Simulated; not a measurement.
Runs of the program on YSb. It takes space group Fm-3m (No. 225, cubic). The conventional cell has a = 6.190 Å, b = 6.190 Å, c = 6.190 Å, α = 90.00°, β = 90.00°, γ = 90.00°. Around Sb (site symmetry m-3m) lie 6 Y at 3.10 Å. Around Y (site symmetry m-3m) lie 6 Sb at 3.10 Å.

```tsv
task	level	spin	cell	k mesh	points for each segment of the path	gap on the mesh (eV)	pressure (GPa)	relaxed volume (Å³/atom)
relaxation of cell and atoms	LDA	off	relaxed	8 × 8 × 8	-	none	0.0	27.84
relaxation of cell and atoms	RPBE	off	relaxed	8 × 8 × 8	-	none	0.0	(a)
band structure	PBEsol	off	as given	8 × 8 × 8	14	none	(b)	-
band structure	LDA	SOC, no magnetisation	as given	6 × 6 × 6	14	none	-4.0	-
band structure	PBEsol	SOC, no magnetisation	as given	6 × 6 × 6	14	none	-2.2	-
band structure	RPBE	off	as given	8 × 8 × 8	14	none	(c)	-
relaxation of cell and atoms	PBEsol	off	relaxed	8 × 8 × 8	-	none	0.0	28.63
band structure	revPBE	off	as given	8 × 8 × 8	14	none	1.7	-
```

Alike in all rows: potentials or basis built-in PAW; cutoff (eV) 420; smearing fermi-dirac 0.05 eV.

**Question.** Fill in the values left out.

**Answer.** (a) 30.71; (b) -2.1; (c) 2.1.

Caveats: the PAW data sets come from PBE, with cores solved anew for the run's functional, which leaves a small shift of forces and pressure; the plane-wave basis is chosen anew once the cell has moved, so the energies of steps on either side of that aren't comparable (some runs); spin-orbit coupling is left out, which moves the levels of the heavy elements (some runs).

A k mesh can miss the band edges, and rows without SOC leave out spin-orbit coupling on Sb, Y.

A gap of «none» marks a metal or a gap under the smearing width.

Cost: 8 timed runs behind this (inputs of 2 atoms) took 2.3 to 29 s of wall time each (median 5.6 s), on 2 threads of Arm Neoverse V1 or Arm Neoverse V2. Of these: PBEsol band structure, 2.3 s; revPBE band structure, 2.3 s; PBEsol cell relaxation, 5.6 s; LDA cell relaxation, 5.7 s; LDA band structure with spin-orbit coupling, 17 s; PBEsol band structure with spin-orbit coupling, 29 s. This isn't a like-for-like benchmark. The hosts were shared, and the program was a development build.
